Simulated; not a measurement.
Input of a run:

input.yaml

```yaml
crystal:
  lattice:
    - [3.8517263772, 0.0, 0.0]
    - [-1.9258631886, 3.3356928911, 0.0]
    - [0.0, 0.0, 7.125747]
  atoms:
    - { symbol: Sr, position: [0.0, 0.0, 0.0] }
    - { symbol: Mn, position: [0.3333333333, 0.6666666667, 0.612226], spin: 4.0 }
    - { symbol: Mn, position: [0.6666666667, 0.3333333333, 0.387774], spin: 4.0 }
    - { symbol: P, position: [0.3333333333, 0.6666666667, 0.294059] }
    - { symbol: P, position: [0.6666666667, 0.3333333333, 0.705941] }
hamiltonian:
  xc: pbe
  pseudopotentials: { kind: paw }
magnetization:
  spin_polarized: true
kpoints:
  mp_grid: { grid: [8, 8, 4] }
scf:
  occupations: { method: gaussian, width: 0.015 }
output:
  forces: true
  stress: true
  eigenvalues: true
  write_density: true
  write_potential: true
  elf: true
  volumetric_format: npy
```

Potentials or basis: built-in PAW.

Run with:

```bash
$ dft run input.yaml --threads 2 --pin off --max-ram 5632MiB --backend cpu --events-out ev --progress --plain --runs-dir out
```

What does it give for the pressure?

-0.4 GPa.

Estimate the absolute moment.

4.74 μB per cell.

Estimate the site moments.

Sr +0.00; Mn +1.99; P -0.09 μB.

Forces on the atoms (eV/Å):
```
Sr   0.000  0.000  0.000
Mn   0.000  0.000 -0.077
Mn   0.000  0.000  0.077
P    0.000  0.000 -0.004
P    0.000  0.000  0.004
```

Caveat: only a ferromagnetic start was run, and an antiferromagnetic order may lie lower in energy.

**The experiment to reproduce.**

“First-order transitions at the Neel temperatures of trigonal SrMn2P2 and CaMn2P2 single crystals containing corrugated-honeycomb Mn sublattices”, 2021, arxiv:2105.02394 reports, for a bulk crystal of SrMn2P2: band gap 0.124 ± 0.003 eV (from transport).

Against the measured gap of SrMn2P2, 0.124 eV (from transport; “First-order transitions at the Neel temperatures of trigonal SrMn2P2 and CaMn2P2 single crystals containing corrugated-honeycomb Mn sublattices”, 2021, arxiv:2105.02394), the calculated 0.00 eV is off by -0.12 eV. Spin-orbit coupling on Sr is left out. The value is that of PBE on a finite k mesh, which can miss the band edges, without temperature or zero-point motion. Semilocal functionals fall short of measured gaps as a rule. The run's magnetic order (collinear spin, ferromagnetic start) needn't be the measured crystal's. The cell is a database's relaxed one, not the measured one, which moves gaps too.

Timing: the PBE single point behind this (5 atoms in its input) took 10 s of wall time on 2 threads of Intel Xeon Platinum 8375C (Ice Lake), with a peak memory of 0.54 GiB. The host was shared, so the time is rough. The program was a development build.
